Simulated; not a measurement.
Crystal: FeO2.

```
Fe O
1.0
     1.49585    0.86363    4.92114
    -1.49585    0.86363    4.92114
     0.00000   -1.72726    4.92114
Fe O
1 2
Direct
  0.50000 0.50000 0.50000
  0.23208 0.23208 0.23208
  0.76792 0.76792 0.76792
```

The cell comes from a database or a generator and needn't be the stable form of this composition.

Base run:

- Program: an electronic-structure code
- Functional: PBEsol
- Potentials or basis: built-in PAW
- Cutoff: 420 eV (not typed: the program's choice for these potentials)
- k mesh: 9 × 9 × 9
- Occupations: fermi-dirac, width 0.05 eV
- Spin: collinear spin, ferromagnetic start
- Starting moments: [6.0, 0.0, 0.0] μB
- Fixed moment: 6 μB

Its results: pressure 10.1 GPa; site moments Fe +3.76; O +0.84 μB; largest force 0.437 eV/Å.

**Question.** After a change of settings the same cell gave: pressure -17.8 GPa; site moments Fe +2.53; O +0.10 μB; largest force 1.320 eV/Å. Which change was it?
A. fixed moment from 6 μB to 3 μB; moments at the start from [6.0, 0.0, 0.0] to [3.0, 0.0, 0.0]
B. fixed moment from 6 μB to 2.2 μB; moments at the start from [6.0, 0.0, 0.0] to [2.2, 0.0, 0.0]
C. fixed moment from 6 μB to 0.8 μB; moments at the start from [6.0, 0.0, 0.0] to [0.8, 0.0, 0.0]
D. fixed moment from 6 μB to 4.5 μB; moments at the start from [6.0, 0.0, 0.0] to [4.5, 0.0, 0.0]

**Answer.** A.

Caveats: the total moment is fixed, so each spin has its own Fermi level; a cell with one magnetic atom can't hold antiferromagnetic order, which such compounds often take; the PAW data sets come from PBE, with cores solved anew for the run's functional, which leaves a small shift of forces and pressure; the thresholds are loose for stress; forces of over 1 eV/Å show positions far from the minimum, so gaps and moduli don't describe the material at rest (some runs).

Time and hardware: 7 timed runs behind this (PBEsol single point; inputs of 3 atoms) took 11 to 17 s of wall time each (median 13 s), on 2 threads of Intel Xeon at 2.5 GHz (Skylake/Cascade Lake). Launch command: `dft run input.yaml --threads 2 --pin off --max-ram 5632MiB --backend cpu --events-out ev --progress --plain --runs-dir out`. The hosts were shared, and the program was a development build.
